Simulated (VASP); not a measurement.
Runs of VASP 6.6.1 on CaS. All rows change the cell; the cell of one of them follows. It takes space group Fm-3m (No. 225, cubic). Conventional cell: a = 5.493 Å, b = 5.493 Å, c = 5.493 Å, α = 90.00°, β = 90.00°, γ = 90.00°. Ca (site symmetry m-3m) has 6 S at 2.75 Å as nearest neighbours. Around S (site symmetry m-3m) lie 6 Ca at 2.75 Å. 

| level | potentials or basis | cell | gap on the mesh (eV) | pressure (GPa) |
| --- | --- | --- | --- | --- |
| PBEsol | VASP PAW PBE potentials, release 64 (Ca_sv, S) | strained and moved within a subgroup | (b) | 5.7 |
| LDA | VASP PAW LDA potentials, release 64 (Ca_sv, S) | functional LDA, strained and moved within the space group | 1.88 | 2.1 |
| PBE | VASP PAW PBE potentials, release 64 (Ca_sv, S) | functional PBE, strained and moved within the space group | 2.55 | (c) |
| PBEsol | VASP PAW PBE potentials, release 64 (Ca_sv, S) | one atom moved | 2.25 | (a) |

Alike in all rows: task single point; no spin polarisation; k mesh 8 × 8 × 8; cutoff (eV) 520; smearing gaussian 0.02 eV.

**Question.** Estimate the missing entries.

**Answer.** (a) -1.3; (b) 1.94; (c) -4.3.

Caveats: the PAW data sets were made with another functional, which shifts forces and pressure a little (some runs).

A k mesh can miss the band edges.

Wall time of the runs with 2 atoms in the input: PBE single point, 13 s; LDA single point, 16 s; PBEsol single point (2 runs), 12 s to 2.2 min each. They ran on one MPI rank of Intel Xeon Platinum 8488C (Sapphire Rapids). Launch command: `mpirun -np 1 vasp_std > vasp.out`. Each time covers all that its run computed. The hosts were shared, so the times are rough.
